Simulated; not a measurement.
## TeRh under changes of volume

One of the cells (19.509 Å³/atom); the others are scaled copies at fixed shape and fractional positions:

```xyz
4
Lattice="3.9900 0.0000 0.0000 -1.9950 3.4554 0.0000 0.0000 0.0000 5.6600" Properties=species:S:1:pos:R:3 pbc="T T T"
Te    1.9950    1.1518    4.2450
Te    0.0000    2.3036    1.4150
Rh    0.0000    0.0000    2.8300
Rh    0.0000    0.0000    0.0000
```

```yaml
Program: an electronic-structure code
Functional: PBEsol
Potentials_or_basis: built-in PAW
Cutoff: "420 eV (not typed: the program's choice for these potentials)"
k_mesh: 8 × 8 × 5
Occupations: fermi-dirac, width 0.05 eV
Spin: no spin polarisation
```

```tsv
volume (Å³/atom)	energy over the lowest point (meV/atom)	pressure (GPa)
18.338	33.60	10.1
18.729	13.88	6.3
19.119	3.04	2.8
19.509	0.00	-0.2
19.899	3.88	-2.9
20.289	?	?
20.679	29.33	-7.4
```

What does the run at 20.289 Å³/atom give?

Energy over the lowest point 13.89 meV/atom; pressure -5.3 GPa.

Worked out: A Birch-Murnaghan fit of order 3 (a polynomial in V^(-2/3)) to the other rows has its minimum at 19.48 Å³/atom with B0 = V·E''(V) = 143 GPa and B' = 5.0 at fixed shape and positions, which overstates the stiffness. It gives 13.89 meV/atom at 20.289 Å³/atom, against the run's 13.89, and -dE/dV = -5.3 GPa, against -5.3.

Energies are extrapolated to zero smearing.

Caveats: the PAW data sets come from PBE, with cores solved anew for the run's functional, which leaves a small shift of forces and pressure.

Cost: 7 timed runs behind this (PBEsol single point; inputs of 4 atoms) took 3.3 to 6.1 s of wall time each (median 3.6 s), on one thread of Intel Xeon at 2.3 GHz. Launch command: `dft run input.yaml --threads 1 --pin off --max-ram 3584MiB --backend cpu --events-out ev --progress --plain --runs-dir out`. The hosts were shared, so the times are rough. The program was a development build.
